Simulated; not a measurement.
The system is Sn2Pt.

```
CELL_PARAMETERS angstrom
0.00000 3.21250 3.21250
3.21250 0.00000 3.21250
3.21250 3.21250 0.00000
ATOMIC_POSITIONS crystal
Pt 0.00000 0.00000 0.00000
Sn 0.75000 0.75000 0.75000
Sn 0.25000 0.25000 0.25000
```

Base run:

* Program: an electronic-structure code
* Functional: r2SCAN
* Potentials or basis: all-electron LAPW, scalar-relativistic
* Cutoff: 245 eV (chosen from the basis error)
* Basis error allowed: 0.002 eV/atom
* k mesh: 7 × 7 × 7
* Occupations: fermi-dirac, width 0.05 eV
* Spin: no spin polarisation

Its results: pressure 3.2 GPa.

Task: After a change of settings the same cell gave: pressure -0.9 GPa. Which change was it?
A. functional from r2SCAN to LDA
B. functional from r2SCAN to PBEsol; potentials or basis from all-electron LAPW, scalar-relativistic to all-electron PAW datasets made for the crystal
C. functional from r2SCAN to PBEsol
D. functional from r2SCAN to PBEsol; potentials or basis from all-electron LAPW, scalar-relativistic to all-electron LAPW, non-relativistic

Result: A.

The runs don't all hold the same shells in valence.

Wall-clock times with 3 atoms in the input: LDA band structure, 15 s on 2 threads of Arm Neoverse V1; PBEsol band structure (4 runs), 11 to 18 s each on 2 threads of Arm Neoverse V2; r2SCAN band structure, 20 s on 2 threads of Arm Neoverse V1. This isn't a like-for-like benchmark. The hosts were shared with other jobs. The program was a development build.
